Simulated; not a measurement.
## Electric field gradients in BaSi₂B₂O₈

The cell is a COD entry whose atoms were relaxed with PBE, the cell held.

Space group Pnma (No. 62); a = 8.1410, b = 8.1760, c = 9.0380 Å.

| site | Wyckoff | site symmetry | x | y | z |
| --- | --- | --- | --- | --- | --- |
| Ba | 4c | .m. | 0.3835 | 0.2500 | 0.0837 |
| Si | 8d | 1 | 0.0715 | 0.9332 | 0.1892 |
| B | 8d | 1 | 0.2693 | 0.0868 | 0.4120 |
| O21 | 8d | 1 | 0.2219 | 0.9513 | 0.0715 |
| O29 | 8d | 1 | 0.1447 | 0.9670 | 0.3548 |
| O37 | 8d | 1 | 0.4293 | 0.0682 | 0.3395 |
| O45 | 4c | .m. | 0.4902 | 0.7500 | 0.3141 |
| O49 | 4c | .m. | 0.2053 | 0.2500 | 0.3793 |

One atom of each set is listed.

The numbers come from a DFT calculation (PBE, plane waves and PAW, scalar-relativistic, 420 eV cutoff, Γ-centred 3×3×3 k-points, Fermi–Dirac smearing 0.02 eV).

C_Q = eQV_zz/h, which is 24.18 MHz for Q = 1 b and V_zz = 10²¹ V/m²; η = (V_xx − V_yy)/V_zz. ν_Q = 3|C_Q|/[2I(2I − 1)].

137Ba: I = 3/2, Q = 236.0 mb; ¹¹B: I = 3/2, Q = 40.59 mb; 17O: I = 5/2, Q = -25.58 mb. Nuclear quadrupole moments: year-2017 set (Pyykkö).

Q: Which values are expected at the nuclei?

A: 

| site | atoms | first shell | C_Q (MHz) | η | ν_Q (MHz) |
| --- | --- | --- | --- | --- | --- |
| Ba | 4 | 10 O at 2.64–3.19 Å | 61.0 | 0.01 | 30.5 |
| B | 8 | 4 O at 1.46–1.50 Å | -0.330 | 0.61 | 0.165 |
| O21 | 8 | 1 B at 1.48 Å, 1 Si at 1.63 Å, angle 131°; also 1 Ba at 2.78 Å | -5.55 | 0.44 | 0.832 |
| O29 | 8 | 1 B at 1.50 Å, 1 Si at 1.64 Å, angle 132°; also 2 Ba at 2.73–3.19 Å | -5.58 | 0.43 | 0.837 |
| O37 | 8 | 1 B at 1.47 Å, 1 Si at 1.62 Å, angle 141°; also 1 Ba at 2.77 Å | -6.06 | 0.26 | 0.909 |
| O45 | 4 | 2 Si at 1.64 Å, angle 132° | -4.96 | 0.32 | 0.745 |
| O49 | 4 | 2 B at 1.46 Å, angle 132°; also 2 Ba at 2.64–3.04 Å | -6.05 | 0.38 | 0.908 |

At O21, O29, O37, O45 and O49 V_zz runs parallel to the line that joins its two neighbours (within 4°) in each case.

Si has no stable isotope with a ground-state quadrupole moment in the table, so these sites are left out.

Without spin–orbit coupling (the program notes it for Ba) the gradients can shift by some per cent, and by up to a factor of two, as the program warns.

The relaxation (7 steps) took 9.2 min of wall time (9.2 min of CPU time) and 1.5 GiB at its peak, on 1 thread of Arm Neoverse V1 (aarch64; 8 cores open to the job, memory cap 3.0 GiB, no GPU), a shared host with a load of 0.3 a core.
